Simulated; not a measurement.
Here is a calculation.

Contents of input.yaml:

```yaml
crystal:
  lattice:
    - [3.99, 0.0, 0.0]
    - [0.0, 3.99, 0.0]
    - [0.0, 0.0, 5.01]
  atoms:
    - { symbol: Pb, position: [0.5, 0.0, 0.76] }
    - { symbol: Pb, position: [0.0, 0.5, 0.24] }
    - { symbol: O, position: [0.5, 0.5, 0.0] }
    - { symbol: O, position: [0.0, 0.0, 0.0] }
hamiltonian:
  xc: pbesol
  pseudopotentials: { kind: paw }
kpoints:
  mp_grid: { grid: [5, 5, 5] }
scf:
  occupations: { method: fixed }
phonons:
  method: dfpt
  dielectric: true
  rigid_motions: translations
```

Potentials or basis: built-in PAW.

The run is started by

```bash
$ dft run input.yaml --threads 2 --pin off --max-ram 5632MiB --backend cpu --events-out ev --progress --plain --runs-dir out
```

Q: What does it give for the electronic dielectric tensor (diagonal)?

A: 7.00, 7.00, 6.39.

Q: What does it give for the Born charges (mean of the diagonal)?

A: Pb +2.88; O -2.88 e.

Q: Predict the static dielectric tensor (diagonal).

A: 20.97, 20.97, 9.52.

Q: What does it give for the band gap on the k mesh?

A: 1.57 eV, indirect (least direct gap 2.31 eV).

Electronic dielectric tensor:
```
7.00 0.00 0.00
0.00 7.00 0.00
0.00 0.00 6.39
```

Caveat: odd divisions of the mesh miss points on the zone boundary, where band edges often lie, so the gap on the mesh can be too wide; spin-orbit coupling is left out, which as a rule narrows the gap of such compounds by several tenths of an eV. PBEsol gaps usually lie below the measured ones, often by a third to a half.

Run time: the PBEsol phonon run behind this needed 2.3 min of wall time on 2 threads of Intel Xeon at 2.5 GHz (Skylake/Cascade Lake), with a peak memory of 0.7 GiB. The host was shared, and the program was a development build.
